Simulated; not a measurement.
## KHCO3: field gradients at two levels of theory

Cell: a COD entry (listed for 7.2 GPa), its atoms then relaxed with PBE in this cell.

Space group P-1 (No. 2); a = 4.1958, b = 5.2476, c = 6.0237 Å, α = 108.58°, β = 100.35°, γ = 95.29°.

```
site  Wyckoff  site symmetry       x       y       z
   K       2i              1  0.7117  0.8655  0.7006
   H       2i              1  0.4710  0.2931  0.9253
   C       2i              1  0.0956  0.4243  0.7680
  O7       2i              1  0.2553  0.2202  0.7926
  O9       2i              1  0.2327  0.6695  0.8920
 O11       2i              1  0.8242  0.3573  0.6233
```

One atom of each set is listed.

First run. All values are calculated (DFT, PBE, plane waves and PAW, scalar-relativistic, 420 eV cutoff, Γ-centred 5×4×4 k-points, Fermi–Dirac smearing 0.02 eV), not measured.

```
site  V_zz (10²¹ V/m²)     η
   K              2.48  0.44
   H              1.62  0.29
   C              2.08  0.99
  O7             12.76  0.36
  O9             11.74  0.67
 O11            -12.28  0.72
```

Second run. The same atoms and settings, except that the functional is r2SCAN and the cutoff is 500 eV.

**Question.** Given the first result, estimate the second.

**Answer.** 

| site | V_zz | η | change of V_zz |
| --- | --- | --- | --- |
| K | 2.63 | 0.46 | +0.15 |
| H | 1.50 | 0.32 | -0.12 |
| C | 2.56 | 0.88 | +0.48 |
| O7 | 13.11 | 0.37 | +0.35 |
| O9 | 12.21 | 0.66 | +0.47 |
| O11 | -12.73 | 0.74 | -0.45 |

The largest change of V_zz is on C, from 2.08 to 2.56. In per cent, |V_zz| changes by +6 on K, -7 on H, +23 on C, +3 to +4 on O (all sites that start above 0.5).

For the first run: At this cell the PBE pressure is 9 GPa, so with PBE the cell would grow if it were relaxed.
For the second run: At this cell the principal stresses reach 7 GPa in size with r2SCAN, which can matter for small gradients. The largest force is 0.6 eV/Å, so the atoms aren't at the calculated equilibrium and relaxing them would move these values.

Time and hardware: of two timed runs behind this (inputs of 12 atoms), the shorter needed 48 s of wall time and the longer 89 s, on one thread of Arm Neoverse V1. Launch command: `dft run input.yaml --threads 1 --pin off --max-ram 2560MiB --backend cpu --events-out ev --progress --plain --runs-dir out`. The hosts were shared with other jobs. The program was a development build.
